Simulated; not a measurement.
**Sn2Ir: the effect of functional**

Crystal: Sn2Ir.

```
Ir Sn
1.0
     0.00000    3.14773    3.14773
     3.14773    0.00000    3.14773
     3.14773    3.14773    0.00000
Ir Sn
1 2
Direct
  0.00000 0.00000 0.00000
  0.75000 0.75000 0.75000
  0.25000 0.25000 0.25000
```

The cell isn't the ideal one: volume scaled by 0.98.

Alike in all runs:

- Program: an electronic-structure code
- Task: single point
- Potentials or basis: built-in PAW
- k mesh: 7 × 7 × 7
- Occupations: fermi-dirac, width 0.05 eV
- Spin: no spin polarisation

```csv
functional,cutoff,pressure (GPa)
LDA,420 eV (not typed: the program's choice for these potentials),0.1
PBEsol,420 eV (not typed: the program's choice for these potentials),3.0
r2SCAN,500 eV (not typed: the program's choice for these potentials),?
```

**Question.** What does the run with functional r2SCAN give?

**Answer.** Pressure 4.6 GPa.

Caveats: the PAW data sets come from PBE, with cores solved anew for the run's functional, which leaves a small shift of forces and pressure.

Wall-clock times with 3 atoms in the input: LDA single point, 0.46 s; PBEsol single point, 0.47 s; r2SCAN single point, 1.4 s. They ran on 2 threads of AMD EPYC 9R45 (Zen 5). The times give a sense of scale, and aren't a controlled comparison. The hosts were shared, so the times are rough. The program was a development build.
